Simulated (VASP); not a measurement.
Write the native input for VASP 6.6.1 that does the following.

| Property | Result |
| --- | --- |
| Task | relaxation of cell and atoms |
| Functional | PBE |
| Dispersion | D3(BJ) |
| Potentials or basis | VASP PAW PBE potentials, release 64 (Se, Mo_sv) |
| Cutoff | 600 eV |
| k mesh | 12 × 12 × 1 |
| Occupations | gaussian, width 0.03 eV |
| Spin | no spin polarisation |
| Further INCAR settings | ALGO = Normal; EDIFF = 1e-06; IBRION = 2; EDIFFG = -0.01; NSW = 90; ISIF = 3 |

The structure of MoSe2 lies in POSCAR:

```
MoSe2
1.0
    3.2880000000      0.0000000000      0.0000000000
   -1.6440000000      2.8474915300      0.0000000000
    0.0000000000      0.0000000000     21.2250000000
Se Mo
2 1
Direct
    0.3333333300      0.6666666700      0.4240282700
    0.3333333300      0.6666666700      0.5759717300
    0.6666666700      0.3333333300      0.5000000000
```

The input as run:

INCAR

```
PREC = Accurate
ENCUT = 600
EDIFF = 1E-6
ISMEAR = 0
SIGMA = 0.03
LREAL = False
LASPH = True
NELM = 80
ALGO = Normal
ISIF = 3
LWAVE = False
LCHARG = False
GGA = PE
IVDW = 12
IBRION = 2
NSW = 90
EDIFFG = -0.01
LATTICE_CONSTRAINTS = .TRUE. .TRUE. .FALSE.
```

KPOINTS

```
regular mesh
0
Gamma
  12 12 1
```

Potentials or basis: VASP PAW PBE potentials, release 64 (Se, Mo_sv).

Command:

```console
$ cat potpaw_PBE.64/Se/POTCAR potpaw_PBE.64/Mo_sv/POTCAR > POTCAR
$ mpirun -np 1 vasp_std > vasp.out
```

Results of the run:

```
Relaxed volume                         : 66.09 Å³/atom
Relaxed cell                           : a = 3.284 Å, b = 3.284 Å, c = 21.225 Å, α = 90.00°, β = 90.00°, γ = 120.00°
Space group after relaxing (to 0.05 Å) : P-6m2 (No. 187)
Energy gained by relaxing              : 22.8 meV/atom
Ionic steps                            : 9
Largest force after relaxing           : 0.005 eV/Å
Band gap on the k mesh                 : 1.55 eV, direct
Dispersion energy per atom             : -0.347 eV
```

Wall time 6.9 min on 1 thread of Intel(R) Xeon(R) Platinum 8259CL CPU @ 2.50GHz (Skylake/Cascade Lake), on a shared host, peak memory 0.45 GiB.
